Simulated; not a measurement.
Crystal: IrPt.

```
Pt Ir
1.0
     1.39242    0.80392    4.49970
    -1.39242    0.80392    4.49970
     0.00000   -1.60783    4.49970
Pt Ir
1 1
Direct
  0.50000 0.50000 0.50000
  0.00000 0.00000 0.00000
```

The cell comes from a database or a generator and needn't be the stable form of this composition.

Program: an electronic-structure code. Alike in all runs: task band structure; potentials or basis built-in PAW; no spin polarisation; cell as given; k mesh 6 × 6 × 6; smearing fermi-dirac 0.05 eV; the mesh is coarse, so values aren't converged.

Q: Order these runs on this cell by their pressure, lowest first.
A. level LDA; cutoff (eV) 420
B. level r2SCAN; cutoff (eV) 500
C. level PBEsol; cutoff (eV) 420

A: A (-17.5 GPa), C (-12.2 GPa), B (-8.2 GPa).

Caveats: all runs use coarse meshes; the PAW data sets come from PBE, with cores solved anew for the run's functional, which leaves a small shift of forces and pressure.

Cost: 3 timed runs behind this (inputs of 2 atoms) needed 4 to 7.4 s of wall time each, on 2 threads of Intel Xeon at 2.5 GHz (Skylake/Cascade Lake). The hosts were shared, so the times are rough. The program was a development build.
